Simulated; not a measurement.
**NiBi: pressure against volume**

NiBi, P6_3/mmc, a = 4.183 Å, c = 5.248 Å. The structure is a Materials Project entry; whether it is the stable form wasn't checked. The program: PBE, PAW, 420 eV, Γ-centred 12×12×8 mesh on 4 atoms, Gaussian smearing 0.10 eV; no spin polarisation. Shape and atoms are relaxed at each volume; pressure is positive in compression.

```tsv
V (Å³/atom)	P (GPa)
17.500	15.82
18.097	10.80
18.694	?
19.290	3.00
19.887	-0.01
20.484	-2.54
21.080	-4.66
21.876	-6.92
```

**Question.** Take V0 = 19.887 Å³/atom, count pressures from its P0 = -0.01 GPa, fit the third-order Birch–Murnaghan form to the other rows, and predict the missing pressure.

**Answer.** With the Eulerian strain f = ½[(V0/V)^(2/3) − 1] and y = (P − P0)/[3f(1 + 2f)^(5/2)], the form is the line y = B0 + 1.5 B0 (B0′ − 4) f. Rows (f, y): 0.04449, 95.8; 0.03245, 94.9; 0.01026, 92.9; -0.00976, 90.8; -0.01905, 89.7; -0.03079, 87.7. Means f = 0.004600, y = 91.967; Σ(Δf)² = 0.004417, ΣΔfΔy = 0.4612; the slope is their ratio. y = 91.49 + 104.4 f GPa, so B0 = 91.5 GPa and B0′ = 4 + 2 × (104.4)/(3 × 91.49) = 4.76. At V = 18.694, f = 0.02105, y = 93.69 and P = 6.55 GPa. The run gave 6.57 GPa, so the fit is 0.02 GPa too low, within the rms miss on the fitted rows (0.03 GPa).

Spin polarisation was left out, and a magnetic state may lie lower. Spin–orbit coupling is left out, which can shift energies with elements as heavy as these.

Wall time of the runs with 4 atoms in the input, where recorded: PBE fixed-volume relaxation (7 runs), 25 to 43 s each; PBE cell relaxation, 71 s. They ran on one thread (processor not recorded). Each time covers all that its run computed. The program was a development build.
